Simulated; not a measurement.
**Calculated Ta-181 nuclear quadrupole resonance for Ba4Ta2O9**

Cell: an entry of the Crystallography Open Database (COD).

```cif
data_Ba4Ta2O9
_symmetry_space_group_name_H-M 'P6_3/m'
_symmetry_Int_Tables_number 176
_cell_length_a 6.1885
_cell_length_b 6.1885
_cell_length_c 16.1277
_cell_angle_alpha 90.000
_cell_angle_beta 90.000
_cell_angle_gamma 120.000
loop_
_atom_site_label
_atom_site_type_symbol
_atom_site_symmetry_multiplicity
_atom_site_Wyckoff_symbol
_atom_site_fract_x
_atom_site_fract_y
_atom_site_fract_z
Ba1 Ba 2 a 0.0000 0.0000 0.2500
Ba3 Ba 4 f 0.3333 0.6667 0.1193
Ba7 Ba 2 b 0.0000 0.0000 0.0000
Ta Ta 4 f 0.3333 0.6667 0.8426
O13 O 6 h 0.5433 0.0459 0.2500
O19 O 12 i 0.7831 0.6389 0.1045
```

One atom of each set is listed.

Computed with an electronic-structure code: DFT, PBE, plane waves and PAW, scalar-relativistic, 420 eV cutoff, Γ-centred 4×4×2 k-points, Fermi–Dirac smearing 0.02 eV.

Ta-181: I = 7/2, Q = 3170 mb (year-2017 value). Static lattice, zero field.

Q: At which frequencies do the Ta-181 NQR lines lie?

A: For I = 7/2 and η = 0 the lines are |C_Q|/14 times 1, 2 and 3; η shifts the lowest up most.

| site | atoms | V_zz (10²¹ V/m²) | C_Q (MHz) | η | line frequencies (MHz) |
| --- | --- | --- | --- | --- | --- |
| Ta | 4 | 15.34 | 1176 | 0.00 | 84.0, 168.0, 252.0 |

An axis of threefold or higher order runs through Ta, so V_zz lies along it and η is zero.

The largest force is 1.7 eV/Å, so the atoms aren't at the calculated equilibrium and relaxing them would move these values. Without spin–orbit coupling the gradients at and beside Ta can be off by some per cent, at some sites by more. With these PAW files V_zz is typically within 2 to 3 % of all-electron values, but misses above 10 % occur on Ta.

The run behind this (30 atoms in its input) took 60 s of wall time on one thread of Intel Xeon Platinum 8259CL (Skylake/Cascade Lake). Launch command: `dft run input.yaml --threads 1 --pin off --max-ram 3072MiB --backend cpu --events-out ev --progress --plain --runs-dir out`. The host was shared with other jobs. The program was a development build.
